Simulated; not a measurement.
Crystal: CuAu3.

```
CELL_PARAMETERS angstrom
3.98000 0.00000 0.00000
0.00000 3.98000 0.00000
0.00000 0.00000 3.98000
ATOMIC_POSITIONS crystal
Au 0.50000 0.50000 0.00000
Au 0.50000 0.00000 0.50000
Au 0.00000 0.50000 0.50000
Cu 0.00000 0.00000 0.00000
```

Base run:

- Program: an electronic-structure code
- Functional: r2SCAN
- Potentials or basis: all-electron LAPW, scalar-relativistic
- Cutoff: 244 eV (chosen from the basis error)
- Basis error allowed: 0.002 eV/atom
- k mesh: 7 × 7 × 7
- Occupations: fermi-dirac, width 0.05 eV
- Spin: no spin polarisation

Its results: pressure 3.4 GPa.

Task: The run is repeated on the same cell with these changes: functional from r2SCAN to LDA. What comes out?

Result: Pressure -5.9 GPa.

Of two timed runs behind this (inputs of 4 atoms), the shorter took 11 s of wall time and the longer 13 s, on 2 threads of AMD EPYC 9R45 (Zen 5). The hosts were shared with other jobs. The program was a development build.
